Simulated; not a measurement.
Input, command and steps of a relaxation.

```yaml
crystal:
  lattice:
    - [-2.6122342538, 4.9836239287, 2.6821083885]
    - [2.6122342538, -4.9836239287, 2.6821083885]
    - [2.6122342538, 4.9836239287, -2.6821083885]
  atoms:
    - { symbol: Be, position: [0.25, 0.25, 0.0] }
    - { symbol: Be, position: [0.75, 0.75, 0.0] }
    - { symbol: Br, position: [0.119449067, 0.2281768388, 0.3476259057] }
    - { symbol: Br, position: [0.880550933, 0.7718231612, 0.6523740943] }
    - { symbol: Br, position: [0.380550933, 0.7281768388, 0.1087277718] }
    - { symbol: Br, position: [0.619449067, 0.2718231612, 0.8912722282] }
basis:
  ecutwfc: 420
kpoints:
  mp_grid: { grid: [6, 6, 6] }
hamiltonian:
  xc: pbe
  dispersion: d3bj
scf:
  occupations: { method: gaussian, width: 0.02 }
output:
  forces: true
  stress: true
  eigenvalues: true
relax:
  adjacent_minimum: "off"
  f_tol: 0.01
  max_steps: 30
  cell: { stress_tol: 0.1, fix: [volume] }
```

```bash
dft run input.yaml --threads 1 --pin off --max-ram 2560MiB --backend cpu --events-out ev --progress --plain --runs-dir out
```

Method: DFT PBE+D3(BJ), scalar-relativistic, plane waves, PAW.

The volume is held at 0.88 times that of the relaxed cell.

Of 5 frames 4 are shown, positions in Å and forces in eV/Å; the SCF threshold varies from step to step. Steps run on the plane waves of an earlier cell, with a Pulay correction in the pressure. The basis is chosen afresh for the last frame, the zero of the energies, and at times for earlier ones too; energy and pressure step there, also at an unchanged geometry.

```xyz
6
Lattice="-2.6122 4.9836 2.6821 2.6122 -4.9836 2.6821 2.6122 4.9836 -2.6821" Properties=species:S:1:pos:R:3:forces:R:3 pbc="T T T" step=1 free_energy_over_end_meV_per_atom=2.50 pressure_GPa=2.94
Be    0.0000    0.0000    1.3411    0.0000    0.0000    0.0000
Be    0.0000    0.0000    4.0232    0.0000    0.0000    0.0000
Br    1.1921    1.1906    0.0000    0.2129    0.2230    0.0000
Br    1.4201    3.7930    2.6821   -0.2129   -0.2230    0.0000
Br    1.1921   -1.1906    2.6821    0.2129   -0.2230    0.0000
Br    1.4201    6.1742    0.0000   -0.2129    0.2230    0.0000
6
Lattice="-2.6076 4.9781 2.6899 2.6076 -4.9781 2.6899 2.6076 4.9781 -2.6899" Properties=species:S:1:pos:R:3:forces:R:3 pbc="T T T" step=2 free_energy_over_end_meV_per_atom=0.07 pressure_GPa=2.01
Be    0.0000    0.0000    1.3449    0.0000    0.0000    0.0000
Be    0.0000    0.0000    4.0348    0.0000    0.0000    0.0000
Br    1.2031    1.2067    0.0000    0.0220    0.0065    0.0000
Br    1.4045    3.7714    2.6899   -0.0220   -0.0065    0.0000
Br    1.2031   -1.2067    2.6899    0.0220   -0.0065    0.0000
Br    1.4045    6.1847    0.0000   -0.0220    0.0065    0.0000
6
Lattice="-2.5991 4.9844 2.6952 2.5991 -4.9844 2.6952 2.5991 4.9844 -2.6952" Properties=species:S:1:pos:R:3:forces:R:3 pbc="T T T" step=3 free_energy_over_end_meV_per_atom=0.02 pressure_GPa=1.91
Be    0.0000    0.0000    1.3476    0.0000    0.0000    0.0000
Be    0.0000    0.0000    4.0428    0.0000    0.0000    0.0000
Br    1.2068    1.2034    0.0000   -0.0125    0.0105    0.0000
Br    1.3923    3.7810    2.6952    0.0125   -0.0105    0.0000
Br    1.2068   -1.2034    2.6952   -0.0125   -0.0105    0.0000
Br    1.3923    6.1878    0.0000    0.0125    0.0105    0.0000
6
Lattice="-2.5943 4.9933 2.6954 2.5943 -4.9933 2.6954 2.5943 4.9933 -2.6954" Properties=species:S:1:pos:R:3:forces:R:3 pbc="T T T" step=5 free_energy_over_end_meV_per_atom=0.00 pressure_GPa=1.91
Be    0.0000    0.0000    1.3477    0.0000    0.0000    0.0000
Be    0.0000    0.0000    4.0430    0.0000    0.0000    0.0000
Br    1.2038    1.2062    0.0000   -0.0059    0.0056    0.0000
Br    1.3905    3.7871    2.6954    0.0059   -0.0056    0.0000
Br    1.2038   -1.2062    2.6954   -0.0059   -0.0056    0.0000
Br    1.3905    6.1995    0.0000    0.0059    0.0056    0.0000
```

The run took 39 s on 1 thread of Arm Neoverse V1, with other jobs on the host, peak memory 0.45 GiB.